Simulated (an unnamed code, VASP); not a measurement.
# One calculation of CuO (Tenorite), two programs

```
CELL_PARAMETERS angstrom
2.34465 -1.71340 0.00000
2.34465 1.71340 0.00000
-0.86055 0.00000 5.05944
ATOMIC_POSITIONS crystal
Cu 0.49680 0.00320 0.50000
Cu 0.00320 0.49680 0.00000
O 0.40560 0.57140 0.75370
O 0.57140 0.40560 0.25370
```

Alike in both runs: functional PBEsol; k mesh 8 × 8 × 5; occupations fermi-dirac, width 0.05 eV; no spin polarisation.

|  | VASP | unnamed code |
| --- | --- | --- |
| version | VASP 6.6.1 | unnamed code |
| potentials or method | VASP PAW PBE potentials, release 64 (Cu, O) | unnamed-code PAW |
| plane-wave cutoff (eV) | 520 | 420 |
| valence electrons in the cell | 34 | 50 |
| task | single point | band structure |

The unnamed code gave:

* gap on the k mesh at the Fermi level (eV): none
* pressure (GPa): -2.7
* largest component of the traceless stress (GPa): 2.30
* rms of the force components (eV/Å): 0.424

**Question.** Which values does VASP return?

**Answer.** gap on the k mesh at the Fermi level (eV): none; pressure (GPa): -2.0; largest component of the traceless stress (GPa): 1.92; rms of the force components (eV/Å): 0.432.

Atom by atom the forces differ by 0.022 eV/Å (rms over components). A gap of «none» marks a metal or a gap that the smearing closes. The two sets of potentials don't hold the same shells in valence.

Caveats: the run has no spin polarisation; semilocal functionals often make such compounds metallic where correlation or magnetic order opens a gap, which also shifts bond lengths; the PAW data sets were made with another functional, which shifts forces and pressure a little (VASP); the pressure holds a Pulay correction of +0.8 GPa for the finite cutoff (unnamed code); the PAW data sets come from PBE, with cores solved anew for the run's functional, which leaves a small shift of forces and pressure (unnamed code).

Run times:

- unnamed code: 15 s of wall time on 2 threads of an Arm Neoverse V1, started by `dft run input.yaml --threads 2 --pin off --max-ram 5632MiB --backend cpu --events-out ev --progress --plain --runs-dir out`.

Each time is that of a single run on a shared host, so it is rough. A run may also have computed things that aren't shown. The unnamed code was a development build. These times show the scale of the cost.
